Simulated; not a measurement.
## MgGeAs2: ab initio molecular dynamics

All numbers below come from DFT PBEsol, scalar-relativistic, plane waves, PAW. Cutoff 420 eV, shifted (0.5, 0.5, 0.5 steps) 2×2×2 k-points, Fermi–Dirac smearing of 0.02 eV. The mesh is coarse. No spin polarisation.

16 atoms, starting at 1.00 times the perfect crystal's volume (space group I-42d, the cell as given, not relaxed at this level); Nosé–Hoover thermostat at 200 K, fixed cell; 32 steps of 3 fs. The run is short and not equilibrated.

First frame:

```
CELL_PARAMETERS angstrom
2.97950 -2.97950 5.55323
2.97950 -2.97950 -5.55323
5.95900 5.95900 0.00000
ATOMIC_POSITIONS crystal
Mg 0.00000 0.50000 0.25000
Mg 0.50000 0.00000 0.75000
Mg 0.00000 0.00000 0.00000
Mg 0.50000 0.50000 0.50000
Ge 0.50000 0.50000 0.00000
Ge 0.00000 0.00000 0.50000
Ge 0.50000 0.00000 0.25000
Ge 0.00000 0.50000 0.75000
As 0.38745 0.13745 0.01245
As 0.88745 0.63745 0.51245
As 0.38745 0.63745 0.23755
As 0.88745 0.13745 0.73755
As 0.36255 0.11255 0.48755
As 0.86255 0.61255 0.98755
As 0.86255 0.11255 0.26245
As 0.36255 0.61255 0.76245
```

```
Mean temperature over the second half                                                                                                          : 128 K
Mean pressure over the second half (kinetic part included)                                                                                     : 0.1 GPa
Mean potential energy above the perfect crystal (as given, at volume ratio 1; its own run had another smearing, without effect beside its gap) : 12 meV/atom
Drift of the conserved energy over the run                                                                                                     : 0.11 meV/atom
Mean-square drift of As from first to last step (mean shift of all atoms removed)                                                              : 0.01 Å²
Mean-square drift of Ge from first to last step (mean shift of all atoms removed)                                                              : 0.01 Å²
Mean-square drift of Mg from first to last step (mean shift of all atoms removed)                                                              : 0.02 Å²
```

Pair distribution functions g(r), second half of the run, up to half the cell's height:

```csv
r (Å),As-Ge,As-Mg
2.25,0.0,0.0
2.35,4.5,0.0
2.45,20.2,0.0
2.55,1.5,8.9
2.65,0.2,13.1
2.75,0.0,0.9
2.85,0.0,0.0
2.95,0.0,0.0
3.05,0.0,0.0
3.15,0.0,0.0
3.25,0.0,0.0
```

Along the run (potential energy from its first value; pressure with the kinetic part):

```tsv
t (fs)	T (K)	ΔE_pot (meV/atom)	P (GPa)
0.0	200	0.0	0.0
3.0	196	0.5	0.0
6.0	185	1.8	0.0
9.0	168	3.9	0.1
12.0	147	6.5	0.1
15.0	123	9.4	0.1
18.0	98	12.4	0.1
21.0	75	15.3	0.2
24.0	55	17.8	0.2
27.0	39	19.7	0.2
30.0	30	20.8	0.2
33.0	28	21.1	0.2
36.0	33	20.5	0.2
39.0	45	19.2	0.2
42.0	62	17.2	0.2
45.0	82	14.8	0.1
48.0	105	12.3	0.1
51.0	128	9.7	0.1
54.0	148	7.4	0.1
57.0	166	5.6	0.1
60.0	179	4.4	0.0
63.0	186	4.0	0.0
66.0	187	4.3	0.0
69.0	182	5.3	0.0
72.0	171	7.0	0.1
75.0	156	9.2	0.1
78.0	137	11.7	0.1
81.0	117	14.5	0.1
84.0	96	17.2	0.1
87.0	77	19.8	0.2
90.0	60	22.0	0.2
93.0	48	23.7	0.2
96.0	40	24.7	0.2
```

Cost: 1 run of about 4 core-minutes (earlier runs that led there not counted), on Intel Xeon 6975P-C (Granite Rapids) (shared hosts).